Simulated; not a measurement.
SbAs:

```xyz
2
Lattice="2.0327 1.1736 3.7166 -2.0327 1.1736 3.7166 0.0000 -2.3472 3.7166" Properties=species:S:1:pos:R:3 pbc="T T T"
Sb    0.0000    0.0000    8.5954
As    0.0000    0.0000    2.5544
```

The cell is a database's computed one.

- Program: an electronic-structure code
- Task: relaxation of cell and atoms
- Functional: PBEsol
- Dispersion: D4
- Potentials or basis: built-in PAW
- Cutoff: 420 eV (not typed: the program's choice for these potentials)
- k mesh: 8 × 8 × 8
- Occupations: fermi-dirac, width 0.05 eV
- Spin: no spin polarisation

At the start: volume 26.60 Å³/atom.

Problem. Where does the relaxation end?

Solution. It ends after 7 steps and the volume is 24.20 Å³/atom (-9.0 %); space group R3m (No. 160, to 0.05 Å).

Step by step:
```
step  energy change (eV)  largest force (eV/Å)  volume (Å³)
   1              0.0000                0.0995        53.20
   2             -0.0538                0.0223        47.41
   3             -0.0670                0.0277        48.57
   4             -0.0694                0.0338        48.46
   5             -0.0701                0.0028        48.45
   6             -0.0701                0.0028        48.40
   7             -0.0692                0.0027        48.40
```

Final structure:
```yaml
crystal:
  lattice:
    - [2.01482, 1.16326, 3.44168]
    - [-2.01482, 1.16326, 3.44168]
    - [0.00000, -2.32651, 3.44168]
  atoms:
    - { symbol: Sb, position: [0.76488, 0.76488, 0.76488] }
    - { symbol: As, position: [0.23512, 0.23512, 0.23512] }
```

Caveat: the plane-wave basis is chosen anew once the cell has moved, so the energies of steps on either side of that aren't comparable; the PAW data sets come from PBE, with cores solved anew for the run's functional, which leaves a small shift of forces and pressure.

Timing: the PBEsol+D4 cell relaxation behind this (2 atoms in its input) needed 45 s of wall time on 2 threads of Intel Xeon at 2.5 GHz (Skylake/Cascade Lake), with a peak memory of 0.43 GiB. Launch command: `dft run input.yaml --threads 2 --pin off --max-ram 5632MiB --backend cpu --events-out ev --progress --plain --runs-dir out`. The host was shared, and the program was a development build.
